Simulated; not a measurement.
TiNi: single point with PBE

TiNi:

```xyz
2
Lattice="2.9881 0.0000 0.0000 0.0000 2.9881 0.0000 0.0000 0.0000 2.9881" Properties=species:S:1:pos:R:3 pbc="T T T"
Ni    0.0000    0.0000    0.0000
Ti    1.4940    1.4940    1.4940
```

The cell comes from a database or a generator and needn't be the stable form of this composition.

| Property | Result |
| --- | --- |
| Program | unnamed code |
| Task | single point |
| Functional | PBE |
| Potentials or basis | all-electron LAPW, scalar-relativistic |
| Cutoff | 280 eV (chosen from the basis error) |
| Basis error allowed | 0.001 eV/atom |
| k mesh | 9 × 9 × 9 |
| Occupations | gaussian, width 0.021 eV |
| Spin | collinear spin, ferromagnetic start |
| Starting moments | [1.0, 1.0] μB |

```json
{"Pressure": "3.8 GPa", "Band gap on the k mesh": "none (metal or under the smearing width)", "Net moment": "0.35 μB per cell", "Absolute moment": "0.35 μB per cell", "Site moments": "Ni +0.16; Ti +0.16 μB"}
```

Levels at points of the mesh, in eV from the Fermi level:
Spin up:
```csv
k point,band 12,band 13,band 14,band 15,band 16,band 17,band 18,band 19
"(0.00, 0.00, 0.00)",-2.05,-2.05,-2.05,0.36,0.36,2.53,2.53,2.53
```
Spin down:
| k point | band 10 | band 11 | band 12 | band 13 | band 14 | band 15 | band 16 | band 17 | band 18 | band 19 |
| --- | --- | --- | --- | --- | --- | --- | --- | --- | --- | --- |
| (0.00, 0.00, 0.00) | -3.83 | -3.83 | -1.96 | -1.96 | -1.96 | 0.55 | 0.55 | 2.67 | 2.67 | 2.67 |

Wall time 13 s on 2 threads of Arm Neoverse V1 (shared host), peak memory 0.42 GiB.
